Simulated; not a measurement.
## Bands of LaN

```xyz
4
Lattice="4.4585 0.0000 0.0000 0.0000 4.4585 0.0000 0.0000 0.0000 3.7561" Properties=species:S:1:pos:R:3 pbc="T T T"
La    2.2292    0.0000    0.9822
La    0.0000    2.2292    2.7739
N     2.2292    2.2292    0.0000
N     0.0000    0.0000    0.0000
```

Atoms are numbered in the order listed.

Conventional cell: a = 4.458 Å, b = 4.458 Å, c = 3.756 Å, α = 90.00°, β = 90.00°, γ = 90.00°. La (atom 1) is surrounded by 4 N at 2.44 Å. N (atom 3) has 4 La at 2.44 Å as nearest neighbours.

Structure from Materials Project entry mp-1018049 (possibly hypothetical), not relaxed further.

No spin–orbit coupling, which matters for the heavy atoms here.

Theory: DFT, PBE, all-electron LAPW, scalar-relativistic.

Sampling and basis: a Γ-centred 7×7×8 k mesh, Fermi–Dirac smearing of 0.01 eV, basis error target 1 meV/atom, no spin polarisation.

Points in fractions of the reciprocal vectors of this cell: Γ (0, 0, 0), X (0, 0.5, 0), M (0.5, 0.5, 0), Z (0, 0, 0.5), R (0, 0.5, 0.5), A (0.5, 0.5, 0.5). The path joins them by straight lines in the order Γ–X–M–Γ–Z–R–A–Z–X; legs that retrace an earlier one aren't tabulated. Energies are in eV from the top of the valence band.

(1) Metal or insulator at this level of theory?

(2) Tabulate bands 34 to 39, counted from the lowest band of the run, along the path.

## Answers

(1) An insulator or semiconductor: gap 1.67 eV, indirect from the line M (0.5, 0.5, 0)–Γ to Γ.

(2) 
```json
{"k (1/Å)": "0.00", "point": "Γ", "band 34": "-1.13", "band 35": "-0.29", "band 36": "-0.29", "band 37": "1.67", "band 38": "1.75", "band 39": "2.53"}
{"k (1/Å)": "0.10", "point": "", "band 34": "-1.19", "band 35": "-0.34", "band 36": "-0.34", "band 37": "1.74", "band 38": "1.85", "band 39": "2.55"}
{"k (1/Å)": "0.20", "point": "", "band 34": "-1.19", "band 35": "-0.47", "band 36": "-0.43", "band 37": "1.92", "band 38": "2.04", "band 39": "2.57"}
{"k (1/Å)": "0.30", "point": "", "band 34": "-1.17", "band 35": "-0.61", "band 36": "-0.50", "band 37": "2.13", "band 38": "2.17", "band 39": "2.45"}
{"k (1/Å)": "0.40", "point": "", "band 34": "-1.14", "band 35": "-0.75", "band 36": "-0.57", "band 37": "2.13", "band 38": "2.21", "band 39": "2.31"}
{"k (1/Å)": "0.50", "point": "", "band 34": "-1.11", "band 35": "-0.86", "band 36": "-0.69", "band 37": "2.00", "band 38": "2.00", "band 39": "2.46"}
{"k (1/Å)": "0.60", "point": "", "band 34": "-1.07", "band 35": "-0.95", "band 36": "-0.88", "band 37": "1.87", "band 38": "1.89", "band 39": "2.58"}
{"k (1/Å)": "0.70", "point": "X", "band 34": "-1.13", "band 35": "-1.02", "band 36": "-1.02", "band 37": "1.84", "band 38": "1.84", "band 39": "2.70"}
{"k (1/Å)": "0.81", "point": "", "band 34": "-1.29", "band 35": "-0.92", "band 36": "-0.92", "band 37": "1.90", "band 38": "1.90", "band 39": "2.68"}
{"k (1/Å)": "0.91", "point": "", "band 34": "-1.50", "band 35": "-0.85", "band 36": "-0.85", "band 37": "2.00", "band 38": "2.00", "band 39": "2.67"}
{"k (1/Å)": "1.01", "point": "", "band 34": "-1.59", "band 35": "-0.79", "band 36": "-0.79", "band 37": "2.03", "band 38": "2.03", "band 39": "2.68"}
{"k (1/Å)": "1.11", "point": "", "band 34": "-1.57", "band 35": "-0.74", "band 36": "-0.74", "band 37": "1.97", "band 38": "1.97", "band 39": "2.67"}
{"k (1/Å)": "1.21", "point": "", "band 34": "-1.50", "band 35": "-0.68", "band 36": "-0.68", "band 37": "1.89", "band 38": "1.89", "band 39": "2.60"}
{"k (1/Å)": "1.31", "point": "", "band 34": "-1.44", "band 35": "-0.62", "band 36": "-0.62", "band 37": "1.82", "band 38": "1.82", "band 39": "2.49"}
{"k (1/Å)": "1.41", "point": "M", "band 34": "-1.42", "band 35": "-0.59", "band 36": "-0.59", "band 37": "1.80", "band 38": "1.80", "band 39": "2.44"}
{"k (1/Å)": "1.55", "point": "", "band 34": "-1.44", "band 35": "-0.80", "band 36": "-0.49", "band 37": "1.77", "band 38": "1.91", "band 39": "2.54"}
{"k (1/Å)": "1.69", "point": "", "band 34": "-1.48", "band 35": "-1.26", "band 36": "-0.27", "band 37": "1.79", "band 38": "2.07", "band 39": "2.72"}
{"k (1/Å)": "1.84", "point": "", "band 34": "-1.59", "band 35": "-1.48", "band 36": "-0.08", "band 37": "1.92", "band 38": "2.17", "band 39": "2.78"}
{"k (1/Å)": "1.98", "point": "", "band 34": "-1.53", "band 35": "-1.43", "band 36": "0.00", "band 37": "2.11", "band 38": "2.33", "band 39": "2.57"}
{"k (1/Å)": "2.12", "point": "", "band 34": "-1.29", "band 35": "-1.16", "band 36": "-0.06", "band 37": "2.07", "band 38": "2.24", "band 39": "2.67"}
{"k (1/Å)": "2.26", "point": "", "band 34": "-1.21", "band 35": "-0.58", "band 36": "-0.20", "band 37": "1.79", "band 38": "1.94", "band 39": "2.58"}
{"k (1/Å)": "2.41", "point": "Γ", "band 34": "-1.13", "band 35": "-0.29", "band 36": "-0.29", "band 37": "1.67", "band 38": "1.75", "band 39": "2.53"}
{"k (1/Å)": "2.53", "point": "", "band 34": "-1.26", "band 35": "-0.33", "band 36": "-0.33", "band 37": "1.70", "band 38": "1.82", "band 39": "2.64"}
{"k (1/Å)": "2.64", "point": "", "band 34": "-1.41", "band 35": "-0.45", "band 36": "-0.45", "band 37": "1.79", "band 38": "1.99", "band 39": "2.90"}
{"k (1/Å)": "2.76", "point": "", "band 34": "-1.60", "band 35": "-0.64", "band 36": "-0.64", "band 37": "1.93", "band 38": "2.24", "band 39": "3.17"}
{"k (1/Å)": "2.88", "point": "", "band 34": "-1.76", "band 35": "-0.87", "band 36": "-0.87", "band 37": "2.11", "band 38": "2.58", "band 39": "3.24"}
{"k (1/Å)": "3.00", "point": "", "band 34": "-1.88", "band 35": "-1.09", "band 36": "-1.09", "band 37": "2.32", "band 38": "2.94", "band 39": "3.13"}
{"k (1/Å)": "3.12", "point": "", "band 34": "-1.95", "band 35": "-1.26", "band 36": "-1.26", "band 37": "2.52", "band 38": "2.99", "band 39": "3.21"}
{"k (1/Å)": "3.24", "point": "Z", "band 34": "-1.97", "band 35": "-1.32", "band 36": "-1.32", "band 37": "2.64", "band 38": "2.90", "band 39": "3.35"}
{"k (1/Å)": "3.34", "point": "", "band 34": "-1.85", "band 35": "-1.37", "band 36": "-1.23", "band 37": "2.68", "band 38": "2.95", "band 39": "3.34"}
{"k (1/Å)": "3.44", "point": "", "band 34": "-1.60", "band 35": "-1.52", "band 36": "-1.02", "band 37": "2.78", "band 38": "3.07", "band 39": "3.34"}
{"k (1/Å)": "3.54", "point": "", "band 34": "-1.72", "band 35": "-1.34", "band 36": "-0.77", "band 37": "2.92", "band 38": "3.22", "band 39": "3.32"}
{"k (1/Å)": "3.64", "point": "", "band 34": "-1.92", "band 35": "-1.17", "band 36": "-0.63", "band 37": "3.08", "band 38": "3.16", "band 39": "3.30"}
{"k (1/Å)": "3.75", "point": "", "band 34": "-2.11", "band 35": "-1.13", "band 36": "-0.72", "band 37": "3.03", "band 38": "3.24", "band 39": "3.27"}
{"k (1/Å)": "3.85", "point": "", "band 34": "-2.03", "band 35": "-1.21", "band 36": "-1.05", "band 37": "3.09", "band 38": "3.24", "band 39": "3.38"}
{"k (1/Å)": "3.95", "point": "R", "band 34": "-1.96", "band 35": "-1.30", "band 36": "-1.30", "band 37": "3.19", "band 38": "3.19", "band 39": "3.49"}
{"k (1/Å)": "4.05", "point": "", "band 34": "-1.80", "band 35": "-1.30", "band 36": "-1.30", "band 37": "3.18", "band 38": "3.18", "band 39": "3.46"}
{"k (1/Å)": "4.15", "point": "", "band 34": "-1.50", "band 35": "-1.31", "band 36": "-1.31", "band 37": "3.17", "band 38": "3.17", "band 39": "3.36"}
{"k (1/Å)": "4.25", "point": "", "band 34": "-1.36", "band 35": "-1.15", "band 36": "-1.15", "band 37": "3.13", "band 38": "3.13", "band 39": "3.19"}
{"k (1/Å)": "4.35", "point": "", "band 34": "-1.38", "band 35": "-0.92", "band 36": "-0.92", "band 37": "2.98", "band 38": "2.98", "band 39": "3.07"}
{"k (1/Å)": "4.45", "point": "", "band 34": "-1.40", "band 35": "-0.84", "band 36": "-0.84", "band 37": "2.81", "band 38": "2.81", "band 39": "2.98"}
{"k (1/Å)": "4.55", "point": "", "band 34": "-1.38", "band 35": "-0.96", "band 36": "-0.96", "band 37": "2.75", "band 38": "2.75", "band 39": "2.89"}
{"k (1/Å)": "4.65", "point": "A", "band 34": "-1.25", "band 35": "-1.19", "band 36": "-1.19", "band 37": "2.78", "band 38": "2.78", "band 39": "2.82"}
{"k (1/Å)": "4.79", "point": "", "band 34": "-1.28", "band 35": "-0.97", "band 36": "-0.76", "band 37": "2.75", "band 38": "2.78", "band 39": "2.79"}
{"k (1/Å)": "4.94", "point": "", "band 34": "-1.38", "band 35": "-0.88", "band 36": "-0.45", "band 37": "2.80", "band 38": "2.86", "band 39": "2.87"}
{"k (1/Å)": "5.08", "point": "", "band 34": "-1.52", "band 35": "-1.02", "band 36": "-0.42", "band 37": "2.97", "band 38": "3.01", "band 39": "3.10"}
{"k (1/Å)": "5.22", "point": "", "band 34": "-1.51", "band 35": "-1.26", "band 36": "-0.63", "band 37": "2.98", "band 38": "3.29", "band 39": "3.33"}
{"k (1/Å)": "5.36", "point": "", "band 34": "-1.54", "band 35": "-1.44", "band 36": "-0.95", "band 37": "2.86", "band 38": "3.18", "band 39": "3.34"}
{"k (1/Å)": "5.51", "point": "", "band 34": "-1.82", "band 35": "-1.36", "band 36": "-1.21", "band 37": "2.71", "band 38": "2.99", "band 39": "3.34"}
{"k (1/Å)": "5.65", "point": "Z", "band 34": "-1.97", "band 35": "-1.32", "band 36": "-1.32", "band 37": "2.64", "band 38": "2.90", "band 39": "3.35"}
{"k (1/Å)": "5.80", "point": "", "band 34": "-1.84", "band 35": "-1.31", "band 36": "-1.18", "band 37": "2.57", "band 38": "3.03", "band 39": "3.22"}
{"k (1/Å)": "5.96", "point": "", "band 34": "-1.57", "band 35": "-1.28", "band 36": "-0.87", "band 37": "2.54", "band 38": "2.98", "band 39": "3.22"}
{"k (1/Å)": "6.12", "point": "", "band 34": "-1.35", "band 35": "-1.23", "band 36": "-0.64", "band 37": "2.58", "band 38": "2.75", "band 39": "3.17"}
{"k (1/Å)": "6.27", "point": "", "band 34": "-1.39", "band 35": "-1.16", "band 36": "-0.59", "band 37": "2.47", "band 38": "2.64", "band 39": "2.80"}
{"k (1/Å)": "6.43", "point": "", "band 34": "-1.45", "band 35": "-1.08", "band 36": "-0.69", "band 37": "2.15", "band 38": "2.33", "band 39": "2.65"}
{"k (1/Å)": "6.59", "point": "", "band 34": "-1.17", "band 35": "-1.02", "band 36": "-0.89", "band 37": "1.92", "band 38": "1.98", "band 39": "2.64"}
{"k (1/Å)": "6.74", "point": "X", "band 34": "-1.13", "band 35": "-1.02", "band 36": "-1.02", "band 37": "1.84", "band 38": "1.84", "band 39": "2.70"}
```

Timing: the run behind this (4 atoms in its input) took 77 s of wall time on one thread of Arm Neoverse V1. Launch command: `dft run input.yaml --threads 1 --pin off --max-ram 4096MiB --backend cpu --events-out ev --progress --plain --runs-dir out`. The host was shared, and the program was a development build.
